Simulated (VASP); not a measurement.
Input of a VASP 6.6.1 run:

File INCAR:

```
PREC     = Accurate       # precision mode
ENCUT    = 520            # plane-wave cutoff, eV
EDIFF    = 1E-7           # SCF threshold, eV
ISMEAR   = 0              # smearing method
SIGMA    = 0.1            # smearing width, eV
LREAL    = F              # projectors in reciprocal space
LASPH    = T              # aspherical terms in the spheres
NELM     = 100            # most SCF steps
ALGO     = Fast           # electronic algorithm
ISIF     = 2              # what is computed and relaxed
LWAVE    = F              # write WAVECAR
LCHARG   = F              # write CHGCAR
GGA      = PE             # functional
NBANDS   = 30             # bands
```

KPOINTS

```
Automatic mesh
0
Gamma
  12 12 12
```

The input POSCAR:

```
Ni3Sn
1.0
    0.0000000000      2.8451160052      2.8451160052
    2.8451160052      0.0000000000      2.8451160052
    2.8451160052      2.8451160052      0.0000000000
Ni Sn
3 1
Direct
    0.5000000000      0.5000000000      0.5000000000
    0.2500000000      0.2500000000      0.2500000000
    0.7500000000      0.7500000000      0.7500000000
    0.0000000000      0.0000000000      0.0000000000
```

Potentials or basis: VASP PAW PBE potentials, release 64 (Ni, Sn_d).

Launch:

```bash
$ cat potpaw_PBE.64/Ni/POTCAR potpaw_PBE.64/Sn_d/POTCAR > POTCAR
$ mpirun -np 1 vasp_std > vasp.out
```

Problem. What does it give for the pressure?

Solution. 28.4 GPa.

Problem. What does it give for the band gap on the k mesh?

Solution. None (metal or under the smearing width).

Caveat: the pressure on the cell as given is tens of GPa. Spin polarisation is off, so any magnetic state and its effect on volume and gap are missing.

Cost: the PBE single point behind this (4 atoms in its input) needed 95 s (wall time) on one MPI rank of AMD EPYC 9R45 (Zen 5). The host was shared, so the time is rough.
